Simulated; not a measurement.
EuCo2P2:

```
Eu Co P
1.0
    -1.89076    1.89076    5.43496
     1.89076   -1.89076    5.43496
     1.89076    1.89076   -5.43496
Eu Co P
1 2 2
Direct
  0.00000 0.00000 0.00000
  0.25000 0.75000 0.50000
  0.75000 0.25000 0.50000
  0.35210 0.35210 0.00000
  0.64790 0.64790 0.00000
```

The cell is a database's computed one.

Base run:

| Quantity | Value |
| --- | --- |
| Program | unnamed code |
| Functional | PBE |
| Potentials or basis | built-in PAW |
| Cutoff | 420 eV (not typed: the program's choice for these potentials) |
| k mesh | 8 × 8 × 8 |
| Occupations | fermi-dirac, width 0.05 eV |
| Spin | collinear spin, ferromagnetic start |
| Starting moments | [14.0, 4.0, 4.0, 0.0, 0.0] μB |
| Fixed moment | 22 μB |

Its results: pressure 67.4 GPa; site moments Eu +7.76; Co +3.29; P +1.05 μB; largest force 6.128 eV/Å.

Question: The run is repeated on the same cell with these changes: fixed moment from 22 μB to 13.8 μB; moments at the start from [14.0, 4.0, 4.0, 0.0, 0.0] to [8.78, 2.51, 2.51, 0.0, 0.0]. What comes out?

Answer: Pressure 21.7 GPa; site moments Eu +7.12; Co +2.12; P +0.35 μB; largest force 2.652 eV/Å.

Caveats: the total moment is fixed, so each spin has its own Fermi level; forces of over 1 eV/Å show positions far from the minimum, so gaps and moduli don't describe the material at rest; the thresholds are loose for stress; the pressure on the cell as given is tens of GPa (some runs).

Time and hardware: of two timed runs behind this (PBE single point; inputs of 5 atoms), the shorter took 16 s of wall time and the longer 28 s, on 2 threads of AMD EPYC 7R43 (Zen 3). Launch command: `dft run input.yaml --threads 2 --pin off --max-ram 5632MiB --backend cpu --events-out ev --progress --plain --runs-dir out`. The hosts were shared with other jobs. The program was a development build.
